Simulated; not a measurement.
KYO₂: ab initio molecular dynamics

These are results of DFT PBE, scalar-relativistic, plane waves, PAW, not measurements. The runs took a 420 eV cutoff, a shifted (0.5, 0.5, 0.5 steps) 2×2×2 mesh and Fermi–Dirac smearing (0.1 eV). The mesh is coarse. No spin polarisation.

16 atoms, starting at 1.04 times the perfect crystal's volume (space group R-3m, the cell as given, not relaxed at this level); Nosé–Hoover thermostat at 1200 K, fixed cell; 20 steps of 2 fs. The run is short and not equilibrated.

First frame:

```
K Y O
1.0
     3.50198   -6.06561    0.00000
     7.00396    0.00000    0.00000
     3.50198   -2.02187    6.27561
K Y O
4 4 8
Direct
  0.50000 0.00000 0.00000
  0.00000 0.00000 0.00000
  0.50000 0.50000 0.00000
  0.00000 0.50000 0.00000
  0.00000 0.50000 0.50000
  0.50000 0.50000 0.50000
  0.00000 0.00000 0.50000
  0.50000 0.00000 0.50000
  0.27127 0.77127 0.68618
  0.77127 0.77127 0.68618
  0.27127 0.27127 0.68618
  0.77127 0.27127 0.68618
  0.72873 0.22873 0.31382
  0.22873 0.22873 0.31382
  0.72873 0.72873 0.31382
  0.22873 0.72873 0.31382
```

```
Mean temperature over the second half                                                                                                                                                                                                                                                  : 514 K
Mean pressure over the second half (kinetic part included)                                                                                                                                                                                                                             : 1.2 GPa
Mean potential energy above the perfect crystal (as given, at volume ratio 1; besides heat the difference comes from the volume, 4 % larger, and the crystal's own forces of up to 0.07 eV/Å and pressure of 2.0 GPa; its own run had another smearing, without effect beside its gap) : 85 meV/atom
Drift of the conserved energy over the run                                                                                                                                                                                                                                             : 0.12 meV/atom
Mean-square drift of K from first to last step (mean shift of all atoms removed)                                                                                                                                                                                                       : 0.10 Å²
Mean-square drift of O from first to last step (mean shift of all atoms removed)                                                                                                                                                                                                       : 0.03 Å²
Mean-square drift of Y from first to last step (mean shift of all atoms removed)                                                                                                                                                                                                       : 0.02 Å²
```

Pair distribution functions g(r), second half of the run, up to half the cell's height:

| r (Å) | K-O | O-O | O-Y |
| --- | --- | --- | --- |
| 2.05 | 0.0 | 0.0 | 0.0 |
| 2.15 | 0.0 | 0.0 | 4.4 |
| 2.25 | 0.0 | 0.0 | 8.0 |
| 2.35 | 0.0 | 0.0 | 8.3 |
| 2.45 | 1.9 | 0.0 | 7.2 |
| 2.55 | 2.3 | 0.0 | 0.4 |
| 2.65 | 2.2 | 0.0 | 0.9 |
| 2.75 | 4.5 | 0.4 | 0.0 |

Along the run (potential energy from its first value; pressure with the kinetic part):

| t (fs) | T (K) | ΔE_pot (meV/atom) | P (GPa) |
| --- | --- | --- | --- |
| 0.0 | 1200 | 0.0 | -0.8 |
| 2.0 | 1185 | 1.8 | -0.9 |
| 4.0 | 1146 | 6.5 | -0.9 |
| 6.0 | 1086 | 13.9 | -0.8 |
| 8.0 | 1008 | 23.3 | -0.7 |
| 10.0 | 919 | 34.2 | -0.5 |
| 12.0 | 825 | 45.8 | -0.3 |
| 14.0 | 731 | 57.3 | -0.1 |
| 16.0 | 644 | 67.9 | 0.1 |
| 18.0 | 570 | 77.0 | 0.4 |
| 20.0 | 512 | 84.2 | 0.6 |
| 22.0 | 473 | 89.0 | 0.8 |
| 24.0 | 453 | 91.6 | 1.0 |
| 26.0 | 451 | 92.0 | 1.1 |
| 28.0 | 464 | 90.6 | 1.2 |
| 30.0 | 487 | 88.1 | 1.3 |
| 32.0 | 515 | 84.8 | 1.4 |
| 34.0 | 545 | 81.6 | 1.4 |
| 36.0 | 570 | 78.9 | 1.5 |
| 38.0 | 588 | 77.2 | 1.5 |
| 40.0 | 596 | 76.6 | 1.6 |

Wall times with 16 atoms in the input: PBE single point, 5.2 s; PBE dynamics run, 1.7 min. They ran on 4 threads (processor not recorded). Launch command: `dft run input.yaml --threads 4 --pin off --max-ram 5120MiB --backend cpu --events-out ev --progress --plain --runs-dir out`. This isn't a like-for-like benchmark. The program was a development build.
